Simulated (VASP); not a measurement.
**VH: equation of state with PBE**

The system is VH.

```
CELL_PARAMETERS angstrom
0.00000 1.96375 1.96375
1.96375 0.00000 1.96375
1.96375 1.96375 0.00000
ATOMIC_POSITIONS crystal
V 0.00000 0.00000 0.00000
H 0.50000 0.50000 0.50000
```

The cell comes from a database or a generator and needn't be the stable form of this composition.

```
Program             : VASP 6.6.1
Task                : equation of state
Functional          : PBE
Potentials or basis : VASP PAW PBE potentials, release 64 (V_sv, H)
Cutoff              : 520 eV
k mesh              : 12 × 12 × 12
Occupations         : fermi-dirac, width 0.05 eV
Spin                : collinear spin, ferromagnetic start
Starting moments    : [2.0, 0.0] μB
```

```yaml
Equilibrium_volume: 7.69 Å³/atom
Bulk_modulus: 197 GPa
Pressure_derivative_of_the_bulk_modulus: 3.9
```

Energy against volume, from the lowest point:
| volume (Å³/atom) | energy (meV/atom) |
| --- | --- |
| 7.119 | 29.07 |
| 7.270 | 15.05 |
| 7.421 | 5.80 |
| 7.573 | 0.93 |
| 7.724 | 0.00 |
| 7.876 | 2.65 |
| 8.027 | 8.55 |

All runs of the series together: 110 s on 1 thread of Intel(R) Xeon(R) 6975P-C (Granite Rapids), on a shared host.
